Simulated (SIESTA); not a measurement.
## AlPt3 under changes of volume

One of the cells (14.715 Å³/atom); the others are scaled copies at fixed shape and fractional positions:

```
Pt Al
1.0
     3.88993    0.00000    0.00000
     0.00000    3.88993    0.00000
     0.00000    0.00000    3.88993
Pt Al
3 1
Direct
  0.50000 0.00000 0.50000
  0.50000 0.50000 0.00000
  0.00000 0.50000 0.50000
  0.00000 0.00000 0.00000
```

The cell comes from a database or a generator and needn't be the stable form of this composition.

```yaml
Program: SIESTA 5.4.2
Functional: LDA
Potentials_or_basis: PseudoDojo 0.4 standard (LDA files)
Basis: DZP (energy shift 0.003 Ry; two zetas on semicore shells)
Grid_cutoff: 800 Ry
Energy_shift: 0.003 Ry
k_mesh: 7 × 7 × 7
Occupations: fermi-dirac, width 0.05 eV
Spin: no spin polarisation
```

```csv
volume (Å³/atom),energy over the lowest point (meV/atom),pressure (GPa)
13.832,27.49,13.9
14.127,8.08,7.4
14.421,0.00,1.6
14.715,2.17,-3.8
15.009,13.62,-8.5
15.304,?,?
15.598,60.09,-16.4
```

Question: What does the run at 15.304 Å³/atom give?

Answer: Energy over the lowest point 33.19 meV/atom; pressure -12.7 GPa.

Worked out: A Birch-Murnaghan fit of order 3 (a polynomial in V^(-2/3)) to the other rows has its minimum at 14.50 Å³/atom with B0 = V·E''(V) = 266 GPa and B' = 4.4. It gives 33.19 meV/atom at 15.304 Å³/atom, against the run's 33.19, and -dE/dV = -12.7 GPa, against -12.7.

Energies are extrapolated to zero smearing.

Caveats: short orbitals over semicore shells can move pressures by several GPa; the basis of atomic orbitals isn't converged, which shifts pressures, moduli and gaps.

Time and hardware: 7 timed runs behind this (LDA single point; inputs of 4 atoms) took 1.9 to 2.2 min of wall time each (median 2.1 min), on one thread of Intel Xeon 6975P-C (Granite Rapids). Launch command of the longest: `siesta < AlPt3.fdf > AlPt3.out 2>&1`. The hosts were shared, so the times are rough.
